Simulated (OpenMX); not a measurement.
The system is ScAl.

```xyz
2
Lattice="3.3703 0.0000 0.0000 0.0000 3.3703 0.0000 0.0000 0.0000 3.3703" Properties=species:S:1:pos:R:3 pbc="T T T"
Sc    1.6852    1.6852    1.6852
Al    0.0000    0.0000    0.0000
```

The cell comes from a database or a generator and needn't be the stable form of this composition.

```yaml
Program: OpenMX 3.8.5
Task: single point
Functional: PBE
Potentials_or_basis: OpenMX 2013 PBE set, Sc7.0-s3p2d2, Al7.0-s2p2d1, grid cutoff 400 Ry
k_mesh: 9 × 9 × 9
Occupations: fermi-dirac, width 0.05 eV
Spin: no spin polarisation
```

On this cell: pressure 0.7 GPa; largest force zero by symmetry; band gap on the k mesh none (metal or under the smearing width).

The same run follows on a disturbed copy (atoms moved at random, drawn with an rms of 0.05 Å):

```xyz
2
Lattice="3.3703 0.0000 0.0000 0.0000 3.3703 0.0000 0.0000 0.0000 3.3703" Properties=species:S:1:pos:R:3 pbc="T T T"
Sc    1.7209    1.7063    1.6769
Al    0.0852   -0.0014   -0.0350
```

Problem. What does the disturbed cell give?

Solution. The energy (extrapolated to zero smearing) moves by +4.6 meV/atom; pressure 0.8 GPa; largest force 0.299 eV/Å; band gap on the k mesh none (metal or under the smearing width).

Forces on the atoms (eV/Å):
```
Sc   0.242 -0.114 -0.130
Al  -0.244  0.111  0.132
```

Caveats: the basis of atomic orbitals isn't converged, which shifts pressures, moduli and gaps.

Two timed runs behind this (PBE single point; inputs of 2 atoms) needed 1.8 min of wall time each, on one thread of Intel Xeon Platinum 8488C (Sapphire Rapids). Launch command: `openmx ScAl.dat -nt 1 > ScAl.std`. The hosts were shared, so the times are rough.
